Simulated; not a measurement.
The cell is COD entry 9008816, as deposited and not checked against the literature; nothing was relaxed. The listed cell was then made from it by scaling, straining or moving an atom.

LiHg: DFT, PBEsol, PAW with the program's default frozen-core files, scalar-relativistic. What sets it apart from a plain run of this crystal: zz strain of -1 %.

Command: `dft run input.yaml --threads 1 --pin off --max-ram 3072MiB --backend cpu --events-out ev --progress --plain --runs-dir out` The run took 8.8 s on 1 thread of Intel(R) Xeon(R) Platinum 8488C (Sapphire Rapids), on a shared host, peak memory 0.47 GiB.

```yaml
crystal:
  lattice:
    - [3.287, 0.0, 0.0]
    - [0.0, 3.287, 0.0]
    - [0.0, 0.0, 3.25413]
  atoms:
    - { symbol: Li, position: [0.0, 0.0, 0.0] }
    - { symbol: Hg, position: [0.5, 0.5, 0.5] }
kpoints:
  mp_grid: { grid: [12, 12, 12] }
scf:
  occupations: { method: fermi_dirac, width: 0.05 }
hamiltonian:
  xc: pbesol
  pseudopotentials: { kind: paw }
output:
  forces: true
  stress: true
  eigenvalues: true
  efg: { contact_densities: true }
```

Output (standing set-up lines are left out):

```
Crystal: 2 atoms, lattice volume = 35.159 Å³
Basis set: ecut = 420 eV, 723 PW (Γ), exchange–correlation on 48×48×48 points (8 copies of the dense FFT grid, shifted against one another)
Symmetry: 16 space group operations
Space group: P4/mmm (ITA 123), of the structure as read, at distance tolerance 3.3e-5 Å
k-points: 196 of 1728
SCF iter   1: F=—  HF=-13871.857516 eV  |F-HF|=—  |Δ(HF+E_count)|=         —  Δρ=3.18e-3  dr2=3.39e-3  ethr=1.77e-3  ⟨swp⟩=5.9  Hψ=14752  notcnv=0
preconditioner: auto → none  [metal: Δε(μ)=0.061 eV  Ē_g=12.910 eV  σ=0.050 eV  W_gap=0.29  n_scr=6 (ndim 8)  ℏωp=22.6 eV  f_vac=0.000  D(μ)=0.52/eV (n_scr^D=0)  sad-step TF]
SCF iter   2: F=—  HF=-13871.856434 eV  |F-HF|=—  |Δ(HF+E_count)|=   1.08e-3  Δρ=1.37e-3  dr2=5.90e-4  ethr=1.48e-5  ⟨swp⟩=2.2  Hψ=6227  notcnv=0  defer=2
SCF iter   3: F=—  HF=-13871.856094 eV  |F-HF|=—  |Δ(HF+E_count)|=   3.41e-4  Δρ=2.08e-4  dr2=1.24e-5  ethr=2.56e-6  ⟨swp⟩=2.0  Hψ=4276  notcnv=0  defer=2
SCF iter   4: F=—  HF=-13871.856090 eV  |F-HF|=—  |Δ(HF+E_count)|=   3.26e-6  Δρ=1.12e-4  dr2=4.56e-6  ethr=5.37e-8  ⟨swp⟩=2.0  Hψ=4280  notcnv=0  defer=2
iter 5 did not close the SCF: its close was put off for the readings that it lacked (scf_convergence_deferred on its scf_iter line)
SCF iter   5: F=-13871.856089 eV  HF=-13871.856089 eV  |F-HF|=1.33e-8  |Δ(HF+E_count)|=   1.28e-6  Δρ=1.29e-5  dr2=4.80e-8  ethr=1.98e-8  ⟨swp⟩=2.2  Hψ=4679  notcnv=0  defer=2
SCF iter   6: F=-13871.856089 eV  HF=-13871.856089 eV  |F-HF|=1.03e-9  |Δ(HF+E_count)|=   3.14e-9  Δρ=1.58e-6  dr2=1.17e-9  ethr=2.09e-10  ⟨swp⟩=2.7  Hψ=11073  notcnv=0
SCF 1 converged in 6 iterations: F = -13871.856089 eV  dr2 = 1.17e-9
  greatest PAW one-centre occupation: 1.000 electrons in one spin orbital (limit 2), on the Hg atom at site 1 (counted from 0), in its partial waves of l = 0
SCF converged after 6 iterations
Free energy (F): -13871.856089 eV
Harris-Foulkes:  -13871.856089 eV  (|F-HF|=1.03e-9)
Internal energy: -13871.851674 eV  (E = F + TS)
E sigma→0 (E₀):  -13871.853882 eV
Entropy (-TS):   -0.004415 eV (-2.207 meV/atom)
Fermi energy:    11.260034 eV
--- Per-component energies (eV) ---
  E_band       = -528.694597
  E_kinetic    = 626.546880
  E_local      = -2991.347988  (includes V_loc(G=0)·N_el)
  E_nonlocal   = 41.388788
  E_hartree    = 1263.099103
  E_xc         = -230.517122
  E_vxc        = -276.736425  (∫ρ·V_xc dr)
  E_paw        = -9819.538410  (= ΣΔE_a)
  E_vpaw       = -454.746963  (= ΣTr[D̂ρ^β])
  E_aug_tail   = 0.000849  (compensation charges beyond the density's cutoff)
  E_ewald      = -2761.812426
  E_core_change = 0.328651  (= ΣΔE_core)
  E_smearing   = -0.004415  (= −TS)
  E_closure    = -0.000000  (closes the sum)
  Σ components = -13871.856089   (vs F -13871.856089, Δ=0.00e0)
--- Forces (eV/Å), atoms counted from 1 ---
  atom   1  Li     0.00000000     0.00000000     0.00000000
  atom   2  Hg     0.00000000    -0.00000000     0.00000000
  max |Σ_I F_I| component: 1.81e-29 eV/Å
--- Stress (GPa, compression-positive) ---
       -0.665349       0.000000       0.000000
        0.000000      -0.665349       0.000000
        0.000000       0.000000      -0.596668
  P = ⅓ Tr σ = -0.6425 GPa (-6.425 kbar)
--- PAW observables at the nuclei: V_zz in 10²¹ V/m², potentials from the cell's mean, atoms counted from 1 ---
  atom   1  Li V_zz =    +0.004601   η = 0.0000   by run symmetry: allowed
            electrostatic potential = -173.504415 V   contact ρ = 93.079492 e/Å³
  atom   2  Hg V_zz =    -0.346951   η = 0.0000   by run symmetry: allowed
            electrostatic potential = -16790.662506 V   contact ρ = 14111881.293850 e/Å³
--- Band table (eV; the first three rows and the last of 196) ---
  k-point 0: bands = ["-104.1340", "-52.4938", "-52.4938", "-52.4929", "-34.3770", "2.9388", "3.2818", "3.3054", "4.5073", "4.5260", "4.5260", "16.3308", "16.3308", "16.6002", "21.4915", "21.6235"]
  k-point 1: bands = ["-104.1340", "-52.4939", "-52.4938", "-52.4938", "-34.3767", "3.0317", "3.3142", "3.3350", "4.4921", "4.4921", "4.5103", "15.8682", "16.4819", "16.4819", "21.4731", "22.0029"]
  k-point 2: bands = ["-104.1340", "-52.4969", "-52.4936", "-52.4936", "-34.3760", "3.1775", "3.3385", "3.6201", "4.4015", "4.4015", "4.5185", "14.3513", "16.9233", "16.9233", "21.4199", "22.1224"]
  k-point 195: bands = ["-104.1332", "-52.5069", "-52.5056", "-52.5056", "-34.3670", "3.4021", "3.4021", "3.4243", "4.9838", "5.0142", "12.3960", "13.6156", "13.6698", "13.6698", "16.4305", "16.4954"]
```
